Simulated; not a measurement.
**Structure relaxation of Ti4P3**

Method: DFT PBE, scalar-relativistic, plane waves, PAW. Cutoff 420 eV, Γ-centred k mesh, Gaussian smearing, no spin polarisation in the final step.

This is the end of a relaxation of cell and atoms.

```xyz
14
Lattice="-3.7123 3.7123 3.7123 3.7123 -3.7123 3.7123 3.7123 3.7123 -3.7123" Properties=species:S:1:pos:R:3 pbc="T T T"
Ti    0.5140    0.5140    0.5140
Ti   -1.3421    1.3421    5.0543
Ti   -0.5140    3.1982    0.5140
Ti    5.0543   -1.3421    1.3421
Ti    0.5140   -0.5140    3.1982
Ti    2.3702    2.3702    2.3702
Ti    3.1982    0.5140   -0.5140
Ti    1.3421    5.0543   -1.3421
P     2.7842    0.0000    1.8561
P     1.8561    2.7842    0.0000
P     0.9281    0.0000    5.5684
P     5.5684    0.9281    0.0000
P     0.0000    1.8561    2.7842
P     0.0000    5.5684    0.9281
```

Formation energies are uncorrected and refer to the elements' standard structures at the same level.

(1) What space group does it have?

(2) How far does it lie from the elements in energy?

(3) Is it a metal?

Results:

(1) I-43d (No. 220). Conventional cell: a = 7.425 Å. Ti has 3 P at 2.46 Å, 3 P at 2.69 Å and 3 Ti at 2.87 Å (next Ti at 3.21 Å); P is coordinated by 4 Ti at 2.46 Å and 4 Ti at 2.69 Å.

(2) -1.18 eV/atom.

(3) Yes, bands cross the Fermi level on the 8×8×8 mesh.

The final run used a 8×8×8 mesh on its 14-atom cell and 0.10 eV smearing. For metals, differences of a few meV/atom aren't resolved.

Cost: 2 runs of about 6.5 core-minutes in all, on Arm Neoverse V1 (shared hosts).